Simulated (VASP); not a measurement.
Write the native input for VASP 6.6.1 that does the following.

```yaml
Task: relaxation of cell and atoms
Functional: LDA
Potentials_or_basis: VASP PAW LDA potentials, release 64 (B, W_sv)
Cutoff: 600 eV
k_mesh: 10 × 10 × 10
Occupations: methfessel-paxton, width 0.1 eV
Spin: no spin polarisation
Further_INCAR_settings: ALGO = Normal; EDIFF = 1e-06; IBRION = 2; EDIFFG = -0.01; NSW = 90; ISIF = 3
```

The structure of BW2 lies in POSCAR:

```
BW2
1.0
   -2.7840000000      2.7840000000      2.3720000000
    2.7840000000     -2.7840000000      2.3720000000
    2.7840000000      2.7840000000     -2.3720000000
B W
2 4
Direct
    0.2500000000      0.2500000000      0.0000000000
    0.7500000000      0.7500000000      0.0000000000
    0.6692000000      0.1692000000      0.8384000000
    0.1692000000      0.3308000000      0.5000000000
    0.3308000000      0.8308000000      0.1616000000
    0.8308000000      0.6692000000      0.5000000000
```

The input as run:

INCAR

```
ALGO     = Normal         # electronic algorithm
EDIFF    = 1E-6           # SCF threshold, eV
EDIFFG   = -0.01          # ionic threshold
ENCUT    = 600            # plane-wave cutoff, eV
GGA      = CA             # functional
IBRION   = 2              # ionic algorithm
ISIF     = 3              # what is computed and relaxed
ISMEAR   = 1              # smearing method
KPAR     = 2            
LASPH    = True           # aspherical terms in the spheres
LCHARG   = False          # write CHGCAR
LREAL    = False          # projectors in reciprocal space
LWAVE    = False          # write WAVECAR
NELM     = 80             # most SCF steps
NSW      = 90             # ionic steps
PREC     = Accurate       # precision mode
SIGMA    = 0.1            # smearing width, eV
```

KPOINTS

```
k-points
0
Gamma
  10 10 10
```

Potentials or basis: VASP PAW LDA potentials, release 64 (B, W_sv).

Command:

```bash
$ cat potpaw_LDA.64/B/POTCAR potpaw_LDA.64/W_sv/POTCAR > POTCAR
$ mpirun -np 2 vasp_std > vasp.out
```

It gave:

- Relaxed volume: 11.99 Å³/atom
- Relaxed cell: a = 4.561 Å, b = 4.561 Å, c = 4.561 Å, α = 105.66°, β = 105.66°, γ = 117.39°
- Space group after relaxing (to 0.05 Å): I4/mcm (No. 140)
- Energy gained by relaxing: 7.3 meV/atom
- Ionic steps: 6
- Pressure after relaxing: 0.0 GPa
- Largest force after relaxing: 0.008 eV/Å
- Band gap on the k mesh: none (metal or under the smearing width)

Run time: 4.6 min on 2 MPI ranks on Intel(R) Xeon(R) 6975P-C (Granite Rapids) (shared host), peak memory 0.37 GiB a rank.
